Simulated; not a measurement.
# YPO4, one structure, two calculations

Cell: a COD entry, its atoms then relaxed with PBE in this cell.

```
Y P O
1.0
    -3.43900    3.43900    3.01800
     3.43900   -3.43900    3.01800
     3.43900    3.43900   -3.01800
Y P O
2 2 8
Direct
  0.75000 0.25000 0.50000
  0.00000 0.00000 0.00000
  0.50000 0.50000 0.00000
  0.25000 0.75000 0.50000
  0.16365 0.33963 0.82402
  0.08963 0.76560 0.67598
  0.51560 0.33963 0.17598
  0.08963 0.41365 0.32402
  0.58635 0.91037 0.67598
  0.66037 0.83635 0.17598
  0.23440 0.91037 0.32402
  0.66037 0.48440 0.82402
```

Sites (sets of like atoms) are named by element and the number of their first atom in this list.

First run. Level of theory: DFT, PBE, plane waves and PAW, scalar-relativistic, 420 eV cutoff, Γ-centred 5×5×5 k-points, Fermi–Dirac smearing 0.02 eV.

```tsv
site	atom	V_zz (10²¹ V/m²)	η
Y	1	-2.11	0.00
P	3	-0.71	0.00
O	5	9.10	0.17
```

Second run. The same atoms and settings, except that the gradients are read without the response of the frozen cores to their surroundings (frozen_core: stored), which the first run includes.

Q: Given the first result, estimate the second.

A: 

```csv
site,atom,V_zz,η,change of V_zz
Y,1,-2.04,0.00,+0.07
P,3,-0.89,0.00,-0.18
O,5,9.38,0.17,+0.28
```

The largest change of V_zz is on O, from 9.10 to 9.38. In per cent, |V_zz| changes by -3 on Y, +24 on P, +3 on O (all sites that start above 0.5).

Without spin–orbit coupling (the program notes it for Y) the gradients can shift by some per cent, and by up to a factor of two, as the program warns.

Time and hardware: of two timed runs behind this (inputs of 12 atoms), the shorter took 12 s of wall time and the longer 44 s, on one thread of Arm Neoverse V1. Launch command: `dft run input.yaml --threads 1 --pin off --max-ram 2560MiB --backend cpu --events-out ev --progress --plain --runs-dir out`. The hosts were shared, and the program was a development build.
